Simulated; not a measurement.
# NaZn₂P₂HO₈: a run for the field gradients

```yaml
crystal:
  lattice:
    - [5.115, 0.0, 0.0]
    - [-2.3458801743, 8.2956908819, 0.0]
    - [-1.5944295142, -1.5557515517, 8.5123341472]
  atoms:
    - { symbol: Na, position: [0.4144307105, 0.1876517117, 0.6929576017] }
    - { symbol: Na, position: [0.5855692895, 0.8123482883, 0.3070423983] }
    - { symbol: Zn, position: [0.6732869073, 0.3826783726, 0.1067329751] }
    - { symbol: Zn, position: [0.3267130927, 0.6173216274, 0.8932670249] }
    - { symbol: Zn, position: [0.2224561336, 0.1132093688, 0.2625983892] }
    - { symbol: Zn, position: [0.7775438664, 0.8867906312, 0.7374016108] }
    - { symbol: H, position: [0.0849247108, 0.5642890912, 0.3756761473] }
    - { symbol: H, position: [0.9150752892, 0.4357109088, 0.6243238527] }
    - { symbol: P, position: [0.8436628239, 0.24555129, 0.421380233] }
    - { symbol: P, position: [0.1563371761, 0.75444871, 0.578619767] }
    - { symbol: P, position: [0.0911314131, 0.2488424468, 0.9398128284] }
    - { symbol: P, position: [0.9088685869, 0.7511575532, 0.0601871716] }
    - { symbol: O, position: [0.8725472298, 0.3819820843, 0.320572558] }
    - { symbol: O, position: [0.1274527702, 0.6180179157, 0.679427442] }
    - { symbol: O, position: [0.7902666569, 0.3188674615, 0.5842954829] }
    - { symbol: O, position: [0.2097333431, 0.6811325385, 0.4157045171] }
    - { symbol: O, position: [0.1129461206, 0.196116258, 0.4533119162] }
    - { symbol: O, position: [0.8870538794, 0.803883742, 0.5466880838] }
    - { symbol: O, position: [0.2728874918, 0.2651827587, 0.1108086486] }
    - { symbol: O, position: [0.7271125082, 0.7348172413, 0.8891913514] }
    - { symbol: O, position: [0.5898083573, 0.094533271, 0.3481296216] }
    - { symbol: O, position: [0.4101916427, 0.905466729, 0.6518703784] }
    - { symbol: O, position: [0.0665121976, 0.084520461, 0.8393826307] }
    - { symbol: O, position: [0.9334878024, 0.915479539, 0.1606173693] }
    - { symbol: O, position: [0.2744975378, 0.3834415305, 0.8687111877] }
    - { symbol: O, position: [0.7255024622, 0.6165584695, 0.1312888123] }
    - { symbol: O, position: [0.8022173307, 0.2678936787, 0.9461033417] }
    - { symbol: O, position: [0.1977826693, 0.7321063213, 0.0538966583] }
kpoints:
  mp_grid: { grid: [4, 3, 3] }
scf:
  occupations: { method: fermi_dirac, width: 0.02 }
  max_iter: 75
hamiltonian:
  xc: pbe
  pseudopotentials: { kind: nc }
output:
  forces: true
  stress: true
  populations: true
  efg:
    quadrupole_moments_barn: { Na: 0.104, Zn: 0.122, H: 0.00285783, O: -0.02558 }
    contact_densities: true
magnetization:
  spin_polarized: true
  spin_orbit: true
```

```sh
dft run input.yaml --threads 4 --pin off --max-ram 8192MiB --backend cpu --events-out ev --progress --plain --runs-dir out
```

(1) What happens when this input is run?

Answers

(1) The input was rejected before any iteration. The input holds spin-orbit coupling on scalar files. The program says:

```
Error: 3 input errors — fix all and re-run
  1. inconsistent input (magnetization.spin_orbit, magnetization.noncollinear): true requires noncollinear: true — spin–orbit coupling acts on 2-spinor wavefunctions; set both flags
  2. inconsistent input (magnetization.spin_orbit, hamiltonian.pseudopotentials.kind): true requires a fully-relativistic hamiltonian.pseudopotentials.kind (nc_fr or paw_fr), or kind: all_electron without datasets and paw, which then solves Dirac's equation on LAPW. paw_fr resolves this project's PAW files (source: dft) by j as it reads them
```

Against a sound input the change was `magnetization`: not typed → {spin_polarized: true, spin_orbit: true}; `hamiltonian.pseudopotentials`: {kind: paw} → {kind: nc}; `scf.max_iter`: not typed → 75.

With the sound settings the run converges and gives V_zz (10²¹ V/m²) Na -0.45 (η 0.25), Zn3 -3.00 (η 0.83), Zn5 2.59 (η 0.81), H 2.49 (η 0.15), P9 2.28 (η 0.51), P11 1.71 (η 0.21), among others; a site carries the number of its first atom in the input. These hold for the positions as typed, which a relaxation reached.
